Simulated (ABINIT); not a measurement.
## LiO: band structure with LDA

LiO:

```xyz
2
Lattice="2.5381 0.0000 0.0000 0.0000 2.5381 0.0000 0.0000 0.0000 2.5381" Properties=species:S:1:pos:R:3 pbc="T T T"
O     0.0000    0.0000    0.0000
Li    1.2691    1.2691    1.2691
```

The cell comes from a database or a generator and needn't be the stable form of this composition.

```json
{
  "Program": "ABINIT 10.8.3 (patched build)",
  "Task": "band structure",
  "Functional": "LDA",
  "Potentials or basis": "JTH PAW PBE v2.0",
  "Cutoff": "762 eV",
  "k mesh": "10 × 10 × 10",
  "Occupations": "fermi-dirac, width 0.05 eV",
  "Spin": "no spin polarisation",
  "Fine-grid cutoff": "1360.57 eV"
}
```

| Quantity | Value |
| --- | --- |
| Pressure | -13.1 GPa |
| Band gap on the k mesh | none (metal or under the smearing width) |
| Valence electrons inside the program's atomic spheres | O 4.38; Li 2.09 |

Levels at the corners of the path, in eV from the Fermi level:
| point | band 1 | band 2 | band 3 | band 4 | band 5 | band 6 | band 7 | band 8 | band 9 | band 10 |
| --- | --- | --- | --- | --- | --- | --- | --- | --- | --- | --- |
| Γ | -42.16 | -17.29 | -0.19 | -0.19 | -0.19 | 8.57 | 16.93 | 16.93 | 20.29 | 20.29 |
| X | -42.10 | -16.44 | -4.25 | 0.40 | 0.40 | 9.27 | 14.49 | 18.79 | 18.79 | 21.97 |
| M | -42.05 | -15.39 | -3.74 | -3.74 | 0.80 | 11.73 | 13.63 | 13.63 | 19.35 | 22.69 |
| Γ | -42.16 | -17.29 | -0.19 | -0.19 | -0.19 | 8.57 | 16.93 | 16.93 | 20.29 | 20.29 |
| R | -42.00 | -14.56 | -2.32 | -2.32 | -2.32 | 9.37 | 9.37 | 9.37 | 24.60 | 24.72 |
| X | -42.10 | -16.44 | -4.25 | 0.40 | 0.40 | 9.27 | 14.49 | 18.79 | 18.79 | 21.97 |

Wall time 8.4 s on 1 thread of Intel(R) Xeon(R) 6975P-C (Granite Rapids) (shared host), peak memory 0.09 GiB.

Caveat: the PAW data sets were made with another functional, which shifts forces and pressure a little; an odd number of electrons without spin polarisation forces a metal; a magnetic or distorted state may lie lower.
